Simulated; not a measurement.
A crystal relaxed with r2SCAN in a plane-wave code has space group P-43m (No. 215) and a = 5.962 Å.

```json
{"atom": "Xx", "site": "1a", "x": "0.0000", "y": "0.0000", "z": "0.0000"}
{"atom": "Cu", "site": "3d", "x": "0.0000", "y": "0.5000", "z": "0.0000"}
{"atom": "Te", "site": "4e", "x": "0.2564", "y": "0.7436", "z": "0.7436"}
```

The r2SCAN gap is indirect, 1.32 eV (R to X), below the direct gap of 1.77 eV at R–M (0.60 of the way from R). HSE06 gives an indirect gap of 1.79 eV, from R to X; the least direct gap is 2.28 eV at R–M (0.60 of the way from R). PBE gives an indirect gap of 1.16 eV, from R to X; the least direct gap is 1.61 eV at R–M (0.60 of the way from R). Meshes: r2SCAN 4×4×4, HSE06 4×4×4, PBE 4×4×4.

**Question.** Which element is Xx?
A. V
B. Sb
C. Nb
D. Ta

**Answer.** D. Xx is Ta: Cu3TaTe4 (P-43m) from a database of computed structures. Ta is surrounded by 4 Te at 2.65 Å; Cu is surrounded by 4 Te at 2.60 Å; Te is surrounded by 3 Cu at 2.60 Å and 1 Ta at 2.65 Å.

Calculated for a static, non-magnetic cell.

Spin-orbit coupling is left out, which matters wherever the heavy atoms make up the band edges.

The meshes of the hybrids are coarse, so their gaps aren't converged to the digits shown.

Run times: 6 timed runs behind this (inputs of 8 atoms) took 15 s to 5.4 min of wall time each (median 48 s), on 4 threads of Arm Neoverse V1. Of these: r2SCAN single point, 15 s; PBE band structure, 25 s; r2SCAN relaxation, 60 s; HSE06 single point, 5.4 min. The times give a sense of scale, and aren't a controlled comparison. The hosts were shared, so the times are rough. The program was a development build.
